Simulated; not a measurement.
Runs of the program on CoSi2. The structure is cubic, space group Fm-3m (No. 225). The conventional cell has a = 5.356 Å, b = 5.356 Å, c = 5.356 Å, α = 90.00°, β = 90.00°, γ = 90.00°. Around Co (site symmetry m-3m) lie 8 Si at 2.32 Å. Si (site symmetry -43m) is surrounded by 4 Co at 2.32 Å.

```tsv
spin	fixed moment (μB)	k mesh	gap on the mesh (eV)	pressure (GPa)	moment (μB)
collinear, ferromagnetic start	0.5	7 × 7 × 7	-	-3.7	0.50
collinear, ferromagnetic start	1.5	7 × 7 × 7	-	5.1	1.50
collinear, ferromagnetic start	2.5	7 × 7 × 7	-	15.0	2.50
collinear, program default start	0.0	7 × 7 × 7	-	-4.5	0.00
collinear, ferromagnetic start	2.0	7 × 7 × 7	-	(b)	2.00
off	-	9 × 9 × 9	none	-4.4	-
collinear, ferromagnetic start	4.0	7 × 7 × 7	-	31.1	4.00
collinear, ferromagnetic start	3.0	7 × 7 × 7	-	(a)	3.00
collinear, random start	-	9 × 9 × 9	none	-4.4	0.00
collinear, ferromagnetic start	1.0	7 × 7 × 7	-	-0.1	1.00
```

Alike in all rows: task single point; level PBEsol; potentials or basis built-in PAW; cell as given; cutoff (eV) 420; smearing fermi-dirac 0.05 eV.

Task: Fill in the values left out.

Result: (a) 20.4; (b) 9.6.

Caveats: the PAW data sets come from PBE, with cores solved anew for the run's functional, which leaves a small shift of forces and pressure; the total moment is fixed, so each spin has its own Fermi level (some runs); the thresholds are loose for stress (some runs); the pressure on the cell as given is tens of GPa (some runs); the starting moments weren't kept (some runs).

A gap of «none» marks a metal or a gap under the smearing width.

Cost: 10 timed runs behind this (PBEsol single point; inputs of 3 atoms) needed 0.87 to 3 s of wall time each (median 1.7 s), on 2 threads of AMD EPYC 7R13 (Zen 3). Launch command: `dft run input.yaml --threads 2 --pin off --max-ram 5632MiB --backend cpu --events-out ev --progress --plain --runs-dir out`. The hosts were shared, so the times are rough. The program was a development build.
